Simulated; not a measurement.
The system is Fe.

```
Fe
1.0
     2.99688    1.94174    1.96511
     1.49844    3.88348    1.96511
     1.49844    1.94174    3.93021
Fe
2
Direct
  0.00000 0.00000 0.00000
  0.50000 0.50000 0.50000
```

Base run:

- Program: an electronic-structure code
- Functional: r2SCAN
- Potentials or basis: all-electron LAPW, scalar-relativistic
- Cutoff: 316 eV (chosen from the basis error)
- Basis error allowed: 0.001 eV/atom
- k mesh: 11 × 9 × 9
- Occupations: fermi-dirac, width 0.05 eV
- Spin: no spin polarisation

Its results: band gap on the k mesh none (metal or under the smearing width); pressure -28.0 GPa.

Question: The run is repeated on the same cell with these changes: spin from no spin polarisation to collinear spin, ferromagnetic start. What comes out?

Answer: Band gap on the k mesh none (metal or under the smearing width); pressure 6.3 GPa; net moment 5.28 μB per cell; site moments Fe +2.77 μB.

Caveats: the k mesh is thin for a metal, which can move the energy by tens of meV per atom; the pressure on the cell as given is tens of GPa (some runs).

Run times: of two timed runs behind this (r2SCAN single point; inputs of 2 atoms), the shorter needed 86 s of wall time and the longer 3.6 min, on 2 threads of Arm Neoverse N1. The hosts were shared with other jobs. The program was a development build.
